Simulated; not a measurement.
HfTc under compression and expansion

```cif
data_structure
_symmetry_space_group_name_H-M 'Pm-3m'
_symmetry_Int_Tables_number 221
_cell_length_a 3.2700
_cell_length_b 3.2700
_cell_length_c 3.2700
_cell_angle_alpha 90.000
_cell_angle_beta 90.000
_cell_angle_gamma 90.000
_cell_volume 34.97
loop_
_atom_site_label
_atom_site_type_symbol
_atom_site_symmetry_multiplicity
_atom_site_Wyckoff_symbol
_atom_site_fract_x
_atom_site_fract_y
_atom_site_fract_z
_atom_site_occupancy
Hf1 Hf 1 a 0.00000 0.00000 0.00000 1
Tc1 Tc 1 b 0.50000 0.50000 0.50000 1
```

The runs use the primitive cell with vectors (3.270, 0.000, 0.000), (0.000, 3.270, 0.000), (0.000, 0.000, 3.270) Å, to which the k mesh refers.

The cell comes from COD entry 1523439, which wasn't checked; take it as a given geometry.

Spin polarisation is left out, and whether a magnetic state lies lower isn't shown here.

Spin–orbit coupling is left out, though it moves levels of the heavy atoms by tenths of an eV or more.

Method: DFT, PBEsol, all-electron LAPW, scalar-relativistic.

For LAPW: a Γ-centred 13×13×13 k mesh, Fermi–Dirac smearing of 0.05 eV, basis error target 0.5 meV/atom, no spin polarisation.

The cell above is scaled evenly, with fractional coordinates and shape held.

Task: Estimate the equilibrium volume and bulk modulus that LAPW (all electrons) gives for this fixed shape.

Result: V0 = 16.80 Å³/atom, B0 = 202 GPa, B0′ = 4.1, from a third-order Birch–Murnaghan fit to these pressures:
| V/V(cell) | V (Å³/atom) | P, LAPW (GPa) |
| --- | --- | --- |
| 0.9400 | 16.434 | 4.71 |
| 0.9405 | 16.443 | 4.59 |
| 0.9600 | 16.784 | 0.24 |
| 0.9800 | 17.133 | -3.77 |
| 0.9900 | 17.308 | -5.62 |
| 1.0000 | 17.483 | -7.38 |
| 1.0100 | 17.658 | -9.05 |
| 1.0200 | 17.833 | -10.63 |
| 1.0400 | 18.182 | -13.57 |
| 1.0600 | 18.532 | -16.21 |

Time and hardware: 10 timed runs behind this (inputs of 2 atoms) needed 34 to 68 s of wall time each (median 42 s), on one thread of Arm Neoverse V2 or Intel Xeon Platinum 8488C (Sapphire Rapids). Launch command: `dft run input.yaml --threads 1 --pin off --max-ram 3072MiB --backend cpu --events-out ev --progress --plain --runs-dir out`. The hosts were shared, and the program was a development build.
